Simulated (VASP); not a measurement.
Runs of VASP 6.6.1 on Mg3Fe. Symmetry: Pmm2, No. 25, orthorhombic system. The conventional cell has a = 2.933 Å, b = 4.670 Å, c = 5.149 Å, α = 90.00°, β = 90.00°, γ = 90.00°. Around Fe (site symmetry mm2) lie 10 Mg at 2.80 to 2.98 Å and 2 Fe at 2.93 Å. Mg (site symmetry mm2) has 10 Mg at 2.80 to 3.13 Å and 2 Fe at 2.80 Å as nearest neighbours. Mg (site symmetry mm2) is surrounded by 8 Mg at 2.80 to 3.13 Å and 4 Fe at 2.88 Å. Mg (site symmetry mm2) has 8 Mg at 2.93 Å and 4 Fe at 2.94 to 2.98 Å as nearest neighbours. The cell comes from a database or a generator and needn't be the stable form of this composition.

| task | level | spin | U | fixed moment (μB) | cutoff (eV) | smearing | further INCAR settings | other keys | gap on the mesh (eV) | pressure (GPa) | moment (μB) | largest force (eV/Å) |
| --- | --- | --- | --- | --- | --- | --- | --- | --- | --- | --- | --- | --- |
| single point | PBE | collinear, ferromagnetic start | - | - | 520 | gaussian 0.1 eV | ALGO = Normal; EDIFF = 1.00e-07 | - | none | 3.0 | 2.31 | 0.17 |
| electron localisation function | PBEsol+D3+U | collinear, random start | Fe d U = 1 eV | 0 | 500 | gaussian 0.05 eV | ALGO = Normal; EDIFF = 1e-06 | - | - | -2.9 | 0.00 | 0.05 |
| density of states | revPBE+D2+U | collinear, ferromagnetic start | Fe d U = 7 eV | - | 450 | gaussian 0.05 eV | ALGO = Normal; EDIFF = 1.00e-07 | ENCUT = 450; LMAXMIX = 4 | none | 10.5 | (b) | (a) |
| single point | PBE | collinear, ferromagnetic start | - | - | 520 | gaussian 0.1 eV | ALGO = Normal; EDIFF = 1e-07 | - | none | 3.0 | 2.31 | 0.17 |

Alike in all rows: potentials or basis VASP PAW PBE potentials, release 64 (Fe, Mg); cell as given; k mesh 9 × 6 × 5.

Q: Estimate the missing entries.

A: (a) 1.31; (b) 3.47.

Caveats: the PAW data sets were made with another functional, which shifts forces and pressure a little (some runs); the U is typed as a test and isn't derived for this compound (some runs); the moment is held away from its start (some runs); the total moment is fixed, so each spin has its own Fermi level (some runs); atom-pairwise D2, TS and ULG terms overbind metals (some runs); pairwise dispersion overbinds metals, which lowers pressure and volume (some runs).

A gap of «none» marks a metal or a gap under the smearing width.

Time and hardware: 4 timed runs behind this (inputs of 4 atoms) needed 3 to 4.3 min of wall time each, on one MPI rank of Intel Xeon Platinum 8375C (Ice Lake). The hosts were shared with other jobs, which can slow a run.
